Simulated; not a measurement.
Runs of the program on CrSe2. The structure is trigonal, space group P-3m1 (No. 164). The conventional cell has a = 3.528 Å, b = 3.528 Å, c = 5.773 Å, α = 90.00°, β = 90.00°, γ = 120.00°. Se (site symmetry 3m) has 3 Cr at 2.49 Å as nearest neighbours. Cr (site symmetry -3m) has 6 Se at 2.49 Å as nearest neighbours. The cell comes from a database or a generator and needn't be the stable form of this composition.

| share of exact exchange | gap on the mesh (eV) | pressure (GPa) | moment (μB) | largest force (eV/Å) |
| --- | --- | --- | --- | --- |
| 0.4 | none | 1.0 | 2.35 | (b) |
| 0.3 | none | 0.8 | 2.36 | (a) |
| 0.25 | none | 0.7 | 2.36 | 0.03 |
| 0.5 | none | 1.1 | 2.35 | 0.03 |

Alike in all rows: task single point; level HSE06 form with a typed share of exact exchange; potentials or basis built-in PAW; spin collinear, ferromagnetic start; cell as given; k mesh 5 × 5 × 3; cutoff (eV) 420; smearing fermi-dirac 0.05 eV; the mesh is coarse, so values aren't converged.

Q: Fill in the values left out.

A: (a) 0.04; (b) 0.05.

Caveats: all runs use coarse meshes; the magnetic or orbital state may not be the lowest; a cell with one magnetic atom can't hold antiferromagnetic order, which such compounds often take; the PAW data sets come from PBE, with cores solved anew for the run's functional, which leaves a small shift of forces and pressure; the thresholds are loose for stress.

A k mesh can miss the band edges, and the runs leave out spin-orbit coupling on Se.

A gap of «none» marks a metal or a gap under the smearing width.

Cost: 4 timed runs behind this (inputs of 3 atoms) took 58 to 70 s of wall time each, on 2 threads of Intel Xeon Platinum 8223CL (Skylake/Cascade Lake). Launch command: `dft run input.yaml --threads 2 --pin off --max-ram 5632MiB --backend cpu --events-out ev --progress --plain --runs-dir out`. The hosts were shared, and the program was a development build.
